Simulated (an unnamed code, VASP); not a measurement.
# Two plane-wave programs on AlCr2C

```xyz
8
Lattice="2.8251 0.0000 0.0000 -1.4126 2.4466 0.0000 0.0000 0.0000 12.6014" Properties=species:S:1:pos:R:3 pbc="T T T"
Al    1.4126    0.8155    3.1503
Al    0.0000    1.6311    9.4510
Cr    0.0000    1.6311    5.2288
Cr    1.4126    0.8155   11.5295
Cr    1.4126    0.8155    7.3725
Cr    0.0000    1.6311    1.0719
C     0.0000    0.0000    6.3007
C     0.0000    0.0000    0.0000
```

The cell comes from a database or a generator and needn't be the stable form of this composition.

Alike in both runs: task relaxation of cell and atoms; functional PBEsol; k mesh 15 × 15 × 4; occupations gaussian, width 0.1 eV; no spin polarisation.

|  | VASP | unnamed code |
| --- | --- | --- |
| version | VASP 6.6.1 | unnamed code |
| potentials or method | VASP PAW PBE potentials, release 64 (Al, Cr_pv, C) | scalar-relativistic, plane waves, PAW |
| plane-wave cutoff (eV) | 600 | 420 |
| valence electrons in the cell | 62 | 70 |

```tsv
	VASP	unnamed code	unnamed code less VASP
gap on the k mesh at the Fermi level, each at its own relaxed structure (eV)	none	none	-
relaxed volume (Å³/atom)	10.78	10.79	+0.003
relaxed cell length with the largest relative difference (Å)	12.586	12.593	+0.0070
energy change over the relaxation (meV/atom)	-2	-2	-0.2
```

A gap of «none» marks a metal or a gap that the smearing closes. The two sets of potentials don't hold the same shells in valence.

Caveats: the PAW data sets were made with another functional, which shifts forces and pressure a little (VASP). Spin polarisation is off, so any magnetic state and its effect on volume and gap are missing.

Run times:

|  | VASP | unnamed code |
| --- | --- | --- |
| wall time | not given | 40 s |
| run on | 1 core | 2 threads |
| processor | Intel Xeon 6975P-C (Granite Rapids) | Arm Neoverse V2 |
| launch command | `mpirun -np 1 vasp_std > vasp.out` | `dft run input.yaml --threads 2 --pin off --max-ram 5120MiB --backend cpu --events-out ev --progress --plain --runs-dir out` |

Each time is that of a single run on a shared host, so it is rough. The unnamed code's time covers its whole relaxation, of 5 steps. The unnamed code was a development build. These times show the scale of the cost.
